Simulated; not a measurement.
Nb2AlC:

```
Nb Al C
1.0
     3.12257    0.00000    0.00000
    -1.56128    2.70422    0.00000
     0.00000    0.00000   13.93807
Nb Al C
4 2 2
Direct
  0.33333 0.66667 0.41025
  0.66667 0.33333 0.91025
  0.66667 0.33333 0.58975
  0.33333 0.66667 0.08975
  0.66667 0.33333 0.25000
  0.33333 0.66667 0.75000
  0.00000 0.00000 0.50000
  0.00000 0.00000 0.00000
```

The cell is a database's computed one.

| Property | Result |
| --- | --- |
| Program | unnamed code |
| Task | relaxation of cell and atoms |
| Functional | r2SCAN |
| Potentials or basis | built-in PAW |
| Cutoff | 500 eV (not typed: the program's choice for these potentials) |
| k mesh | 10 × 10 × 2 |
| Occupations | fermi-dirac, width 0.05 eV |
| Spin | no spin polarisation |

At the start: volume 14.71 Å³/atom.

Task: Where does the relaxation end?

Result: It ends after 6 steps and the volume is 14.59 Å³/atom (-0.8 %); space group P6_3/mmc (No. 194, to 0.05 Å).

Step by step:
```tsv
step	energy change (eV)	largest force (eV/Å)	volume (Å³)
1	0.0000	0.4159	117.69
2	-0.0125	0.2821	116.35
3	-0.0195	0.0259	116.67
4	-0.0195	0.0105	116.84
5	-0.0196	0.0004	116.76
6	-0.0192	0.0004	116.76
```

Final structure:
```xyz
8
Lattice="3.1096 0.0000 0.0000 -1.5548 2.6929 0.0000 0.0000 0.0000 13.9429" Properties=species:S:1:pos:R:3 pbc="T T T"
Nb    0.0000    1.7953    5.7336
Nb    1.5548    0.8976   12.7051
Nb    1.5548    0.8976    8.2092
Nb    0.0000    1.7953    1.2378
Al    1.5548    0.8976    3.4857
Al    0.0000    1.7953   10.4572
C     0.0000    0.0000    6.9714
C     0.0000    0.0000    0.0000
```

Caveat: the plane-wave basis is chosen anew once the cell has moved, so the energies of steps on either side of that aren't comparable; the PAW data sets come from PBE, with cores solved anew for the run's functional, which leaves a small shift of forces and pressure.

Timing: the r2SCAN cell relaxation behind this (8 atoms in its input) took 87 s of wall time on 4 threads of AMD EPYC (Zen 3), with a peak memory of 0.82 GiB. Command: `dft run input.yaml --threads 4 --pin off --max-ram 11264MiB --backend cpu --events-out ev --progress --plain --runs-dir out`. The host was shared, so the time is rough. The program was a development build.
